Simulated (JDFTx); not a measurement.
# Nd (Fm-3m) in JDFTx: reference runs

Reference runs on Nd: the cell as given and a disturbed copy.

All numbers are computed with JDFTx 1.7.0 (patched build); they aren't measurements. Logs are shortened: lines on timing, memory, paths and dates and some standing lists are left out, and cuts for length are marked. The log counts tension as positive stress, the text compression.

### 1 Starting point

It takes space group Fm-3m (No. 225, cubic). Conventional cell: a = 5.210 Å, b = 5.210 Å, c = 5.210 Å, α = 90.00°, β = 90.00°, γ = 90.00°. Nd (site symmetry m-3m) has 12 Nd at 3.68 Å as nearest neighbours.

This isn't the form of Nd at room conditions, which is double hcp.

### 2 Single point, PBE

Contents of Nd.in:

```
lattice \
    0.0000000000     4.9225862284     4.9225862284 \
    4.9225862284     0.0000000000     4.9225862284 \
    4.9225862284     4.9225862284     0.0000000000
coords-type Lattice
ion Nd     0.0000000000     0.0000000000     0.0000000000 1

ion-species pseudo/Nd.upf
elec-cutoff 25
elec-ex-corr gga-PBE
kpoint-folding 9 9 9
elec-smearing Fermi 0.0018374661
elec-n-bands 11
electronic-SCF nIterations 100 energyDiffThreshold 1e-09
electronic-minimize nIterations 30 energyDiffThreshold 1e-7
converge-empty-states yes
forces-output-coords Cartesian

dump-name run.$VAR
dump End Ecomponents EigStats BandEigs Kpoints Forces Stress
```

Potentials or basis: PseudoDojo-SR-PBE-0.4 3+ lanthanide files with smoothed tails.

Command:

```console
$ jdftx -c 1 -i Nd.in -o Nd.out
```

What it wrote:

```text
*************** JDFTx 1.7.0 (patched build) ***************

Input parsed successfully to the following command list (including defaults):
[... the input with its defaults ...]

---------- Setting up symmetries ----------

Found 48 point-group symmetries of the bravais lattice
Found 48 space-group symmetries with basis
Applied RMS atom displacement 0 bohrs to make symmetries exact.

---------- Initializing the Grid ----------
R =
[            0      4.92259      4.92259  ]
[      4.92259            0      4.92259  ]
[      4.92259      4.92259            0  ]
unit cell volume = 238.567
G =
[    -0.6382     0.6382     0.6382  ]
[     0.6382    -0.6382     0.6382  ]
[     0.6382     0.6382    -0.6382  ]
Minimum fftbox size, Smin = [  32  32  32  ]
Chosen fftbox size, S = [  32  32  32  ]

---------- Exchange Correlation functional ----------
Initalized PBE GGA exchange.
Initalized PBE GGA correlation.

---------- Setting up pseudopotentials ----------
Width of ionic core gaussian charges (only for fluid interactions / plotting) set to 0

Reading pseudopotential file 'pseudo/Nd.upf':
  'Nd' pseudopotential, 'PBE' functional
  Generated using ONCVPSP code by D. R. Hamann
  11 valence electrons, 4 orbitals, 7 projectors, 1001 radial grid points, with lMax = 3
    5S    l: 0   occupation:  2.0   eigenvalue: -1.605999
    5P    l: 1   occupation:  6.0   eigenvalue: -0.906753
    5D    l: 2   occupation:  1.0   eigenvalue: -0.107464
    6S    l: 0   occupation:  2.0   eigenvalue: -0.142192
  Core radius for overlap checks: 2.49 bohrs.

Initialized 1 species with 1 total atoms.

Folded 1 k-points by 9x9x9 to 729 k-points.

---------- Setting up k-points, bands, fillings ----------
Reduced to 35 k-points under symmetry.
Computing the number of bands and number of electrons
Calculating initial fillings.
nElectrons:  11.000000   nBands: 11   nStates: 35

----- Setting up reduced wavefunction bases (one per k-point) -----
average nbasis = 1424.355 , ideal nbasis = 1424.341

---------- Setting up ewald sum ----------
Optimum gaussian width for ewald sums = 2.509548 bohr.
Real space sum over 2197 unit cells with max indices [  6  6  6  ]
Reciprocal space sum over 2197 terms with max indices [  6  6  6  ]

---------- Allocating electronic variables ----------
Initializing wave functions:  linear combination of atomic orbitals
Note: number of bands (11) exceeds available atomic orbitals (10)
Nd pseudo-atom occupations:   s ( 2 2 )  p ( 6 )  d ( 1 )
	FillingsUpdate:  mu: +0.402632377  nElectrons: 11.000000
LCAOMinimize: Iter:   0  F: -34.3954105611650434  |grad|_K:  9.380e-05  alpha:  1.000e+00
	FillingsUpdate:  mu: +0.402410264  nElectrons: 11.000000
LCAOMinimize: Iter:   1  F: -34.3954271240868437  |grad|_K:  2.797e-06  alpha:  8.895e-01  linmin: -7.384e-03  cgtest:  5.828e-02
LCAOMinimize: Encountered beta<0, resetting CG.
	FillingsUpdate:  mu: +0.402410783  nElectrons: 11.000000
LCAOMinimize: Iter:   2  F: -34.3954271403977287  |grad|_K:  9.041e-08  alpha:  9.850e-01  linmin: -2.409e-04  cgtest:  1.371e-03
	FillingsUpdate:  mu: +0.402410570  nElectrons: 11.000000
LCAOMinimize: Iter:   3  F: -34.3954271404141991  |grad|_K:  1.363e-08  alpha:  1.042e+00  linmin:  1.698e-01  cgtest: -9.486e-01
LCAOMinimize: Converged (|Delta F|<1.000000e-06 for 2 iters).

-------- Electronic minimization -----------
Will mix electronic density at each iteration.
	FillingsUpdate:  mu: +0.402410570  nElectrons: 11.000000
	FillingsUpdate:  mu: +0.395494784  nElectrons: 11.000000
SCF: Cycle:  0   F: -34.406858775842352   dF: -1.143e-02   |Residual|: 2.388e-02   |deigs|: 8.118e-02
	FillingsUpdate:  mu: +0.393671236  nElectrons: 11.000000
SCF: Cycle:  1   F: -34.407347348132731   dF: -4.886e-04   |Residual|: 1.222e-02   |deigs|: 5.855e-03
	FillingsUpdate:  mu: +0.391823022  nElectrons: 11.000000
SCF: Cycle:  2   F: -34.407517754434615   dF: -1.704e-04   |Residual|: 2.880e-03   |deigs|: 5.071e-03
	FillingsUpdate:  mu: +0.391892104  nElectrons: 11.000000
SCF: Cycle:  3   F: -34.407517248193933   dF: +5.062e-07   |Residual|: 9.911e-04   |deigs|: 4.993e-04
	FillingsUpdate:  mu: +0.391775218  nElectrons: 11.000000
SCF: Cycle:  4   F: -34.407518176609571   dF: -9.284e-07   |Residual|: 2.510e-04   |deigs|: 3.256e-04
	FillingsUpdate:  mu: +0.391736206  nElectrons: 11.000000
SCF: Cycle:  5   F: -34.407518230258354   dF: -5.365e-08   |Residual|: 1.753e-04   |deigs|: 1.264e-04
	FillingsUpdate:  mu: +0.391749323  nElectrons: 11.000000
SCF: Cycle:  6   F: -34.407518252812814   dF: -2.255e-08   |Residual|: 2.630e-05   |deigs|: 4.609e-05
	FillingsUpdate:  mu: +0.391748931  nElectrons: 11.000000
SCF: Cycle:  7   F: -34.407518253306868   dF: -4.941e-10   |Residual|: 2.051e-05   |deigs|: 1.362e-06
	FillingsUpdate:  mu: +0.391749919  nElectrons: 11.000000
SCF: Cycle:  8   F: -34.407518253626307   dF: -3.194e-10   |Residual|: 7.402e-06   |deigs|: 3.548e-06
SCF: Converged (|Delta E|<1.000000e-09 for 2 iters).

Setting wave functions to eigenvectors of Hamiltonian
Converging empty states (this may take a while): |deigs|: 8.420e-05

# Stress tensor in Cartesian coordinates [Eh/a0^3]:
[  2.06774e-06            0            0  ]
[            0  2.06774e-06            0  ]
[            0            0  2.06774e-06  ]

# Ionic positions in lattice coordinates:
ion Nd   0.000000000000000   0.000000000000000   0.000000000000000 1

# Forces in Cartesian coordinates:
force Nd   0.000000000000000  -0.000000000000000   0.000000000000000 1

# Energy components:
   Eewald =      -28.1746365237408583
       EH =        4.4856692699295522
     Eloc =      -15.9497279962213412
      Enl =        1.9211789823933558
      Exc =       -9.3359527802675650
 Exc_core =        3.8111488689016251
       KE =        8.8352947825786856
-------------------------------------
     Etot =      -34.4070253964265476
       TS =        0.0004928571997586
-------------------------------------
        F =      -34.4075182536263071

IonicMinimize: Iter:   0  F: -34.407518253626307  |grad|_K:  0.000e+00
IonicMinimize: Converged (|grad|_K<1.000000e-04).

#--- Lowdin population analysis ---
# oxidation-state Nd +0.019

Dumping 'run.eigStats' ...
	eMin: -1.006165 at state 0 ( [ +0.000000 +0.000000 +0.000000 ] spin 0 )
	HOMO: +0.390176 at state 13 ( [ +0.000000 +0.222222 +0.222222 ] spin 0 )
	mu  : +0.391750
	LUMO: +0.392985 at state 34 ( [ +0.222222 +0.444444 -0.333333 ] spin 0 )
	eMax: +0.813776 at state 13 ( [ +0.000000 +0.222222 +0.222222 ] spin 0 )
	HOMO-LUMO gap: +0.002809
	Optical gap  : +0.007908 at state 31 ( [ +0.111111 +0.333333 -0.222222 ] spin 0 )
Done!
```

Wall time 13 s (1 thread of Arm Neoverse V1, shared host); peak memory 0.06 GiB.

What came out:

```yaml
Free_energy: -936.2763 eV
Pressure: -0.1 GPa
Band_gap_on_the_k_mesh: none (metal or under the smearing width)
```

Levels at points of the mesh, in eV from the Fermi level:
```tsv
k point	band 2	band 3	band 4	band 5	band 6	band 7	band 8	band 9
(0.00, 0.00, 0.00)	-18.64	-18.64	-18.64	-3.99	1.44	1.44	1.44	3.74
```

Caveat: the 4f electrons are frozen in the core as for a trivalent ion, so they carry no moment and show no levels. Spin polarisation is off, so any magnetic state and its effect on volume and gap are missing.

### 3 Single point, PBE (cell strained at random at fixed volume)

Nd.in, as its differences from that of step 2:

```diff
@@ -1,7 +1,7 @@
 lattice \
-    0.0000000000     4.9225862284     4.9225862284 \
-    4.9225862284     0.0000000000     4.9225862284 \
-    4.9225862284     4.9225862284     0.0000000000
+   -0.0454422441     4.8839820513     4.8712452972 \
+    4.9648509911    -0.0781420650     4.9848140578 \
+    4.8065278466     4.8392276675    -0.0654053109
 coords-type Lattice
-ion Nd     0.0000000000     0.0000000000     0.0000000000 1
+ion Nd    -0.0038700000    -0.0037260000    -0.0072350000 1
```

Potentials or basis: PseudoDojo-SR-PBE-0.4 3+ lanthanide files with smoothed tails.

Command:

```console
$ jdftx -c 1 -i Nd.in -o Nd.out
```

It took 2.2 min on 1 thread of Arm Neoverse V1, shared host; peak memory 0.32 GiB.

It converged, with:

```yaml
Free_energy: -936.2734 eV
Pressure: -0.1 GPa
Band_gap_on_the_k_mesh: none (metal or under the smearing width)
```

Stress tensor (GPa, compression positive):
```
 0.04  0.31  0.17
 0.31 -0.42  0.53
 0.17  0.53  0.22
```

Levels at points of the mesh, in eV from the Fermi level:
| k point | band 1 | band 2 | band 3 | band 4 | band 5 | band 6 | band 7 | band 8 | band 9 | band 10 |
| --- | --- | --- | --- | --- | --- | --- | --- | --- | --- | --- |
| (0.00, 0.00, 0.00) | -38.04 | -18.65 | -18.64 | -18.61 | -3.99 | 1.23 | 1.46 | 1.64 | 3.54 | 3.94 |

Caveat: the 4f electrons are frozen in the core as for a trivalent ion, so they carry no moment and show no levels. Spin polarisation is off, so any magnetic state and its effect on volume and gap are missing.
